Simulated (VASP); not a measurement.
A run of VASP 6.6.1 is set up as follows.

Contents of INCAR:

```
SYSTEM = CuO
ALGO     = Normal         ! electronic algorithm
EDIFF    = 1E-7           ! SCF threshold, eV
ENCUT    = 520            ! plane-wave cutoff, eV
GGA      = PS             ! functional
ISIF     = 2              ! what is computed and relaxed
ISMEAR   = -1             ! smearing method
LASPH    = .TRUE.         ! aspherical terms in the spheres
LCHARG   = .TRUE.         ! write CHGCAR
LELF     = .TRUE.         ! ELF
LREAL    = .FALSE.        ! projectors in reciprocal space
LVHAR    = .TRUE.       
LWAVE    = .FALSE.        ! write WAVECAR
NBANDS   = 25             ! bands
NELM     = 100            ! most SCF steps
PREC     = Accurate       ! precision mode
SIGMA    = 0.05           ! smearing width, eV
```

Contents of KPOINTS:

```
k-points
0
G
  10 10 5
  0 0 0
```

POSCAR

```
CuO
1.0
    2.3446500000     -1.7134000000      0.0000000000
    2.3446500000      1.7134000000      0.0000000000
   -0.8605543552      0.0000000000      5.0594363927
Cu O
2 2
Direct
    0.5057020000     -0.0099960000      0.4952360000
    0.0115430000      0.5010150000     -0.0027230000
    0.4001180000      0.5775250000      0.7609880000
    0.5763470000      0.4140770000      0.2581400000
```

Potentials or basis: VASP PAW PBE potentials, release 64 (Cu, O).

The run is started by

```sh
$ cat potpaw_PBE.64/Cu/POTCAR potpaw_PBE.64/O/POTCAR > POTCAR
$ mpirun -np 1 vasp_std > vasp.out
```

Question: What does it give for the band gap on the k mesh?

Answer: None (metal or under the smearing width).

Question: Predict the largest force.

Answer: 1.582 eV/Å.

Question: Estimate the pressure.

Answer: -1.2 GPa.

Stress tensor (GPa, compression positive):
```
-0.91 -0.02 -2.17
-0.02  0.00  0.71
-2.17  0.71 -2.71
```

Caveat: the PAW data sets were made with another functional, which shifts forces and pressure a little; the run has no spin polarisation; semilocal functionals often make such compounds metallic where correlation or magnetic order opens a gap, which also shifts bond lengths.

The PBEsol single point behind this (4 atoms in its input) needed 2 min of wall time on one MPI rank of Intel Xeon 6975P-C (Granite Rapids). The host was shared with other jobs.
